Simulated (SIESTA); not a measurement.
BaLiF3 under changes of volume

One of the cells (12.691 Å³/atom); the others are scaled copies at fixed shape and fractional positions:

```
Ba F Li
1.0
     3.98858    0.00000    0.00000
     0.00000    3.98858    0.00000
     0.00000    0.00000    3.98858
Ba F Li
1 3 1
Direct
  0.00000 0.00000 0.00000
  0.50000 0.00000 0.50000
  0.50000 0.50000 0.00000
  0.00000 0.50000 0.50000
  0.50000 0.50000 0.50000
```

The cell comes from a database or a generator and needn't be the stable form of this composition.

* Program: SIESTA 5.4.2
* Functional: LDA
* Potentials or basis: PseudoDojo 0.4 standard (LDA files)
* Basis: DZP (energy shift 0.003 Ry; two zetas on semicore shells; d shell added on Ba)
* Grid cutoff: 800 Ry
* Energy shift: 0.003 Ry
* k mesh: 5 × 5 × 5
* Occupations: fermi-dirac, width 0.05 eV
* Spin: no spin polarisation

```csv
volume (Å³/atom),energy over the lowest point (meV/atom),pressure (GPa),gap on the mesh (eV)
11.929,0.00,-1.0,6.57
12.183,3.19,-2.9,6.54
12.437,9.20,-4.6,6.51
12.691,?,?,?
12.945,28.37,-7.3,6.44
13.198,40.99,-8.5,6.41
13.452,55.32,-9.5,6.37
```

**Question.** What does the run at 12.691 Å³/atom give?

**Answer.** Energy over the lowest point 17.72 meV/atom; pressure -6.1 GPa; gap on the mesh 6.48 eV.

Worked out: A Birch-Murnaghan fit of order 3 (a polynomial in V^(-2/3)) to the other rows has its minimum at 11.80 Å³/atom, just outside them, with B0 = V·E''(V) = 99 GPa and B' = 4.7. It gives 17.69 meV/atom at 12.691 Å³/atom, against the run's 17.72, and -dE/dV = -6.1 GPa, against -6.1. A straight line through the other rows of the gap, of slope -1.66 eV per unit of ln V (its deformation potential), gives 6.47 eV, against the run's 6.48.

Energies are extrapolated to zero smearing.

Caveats: this set's barium file shifts pressures by up to 1 GPa against other sets; spin-orbit coupling is left out, which moves the levels of the heavy elements; the basis of atomic orbitals isn't converged, which shifts pressures, moduli and gaps; an odd mesh through Γ misses points on the zone boundary, where band edges often lie (some runs).

Run times: 7 timed runs behind this (LDA single point; inputs of 5 atoms) took 61 to 74 s of wall time each (median 68 s), on one thread of Arm Neoverse V2. Launch command of the longest: `siesta < BaLiF3.fdf > BaLiF3.out 2>&1`. The hosts were shared with other jobs, which can slow a run.
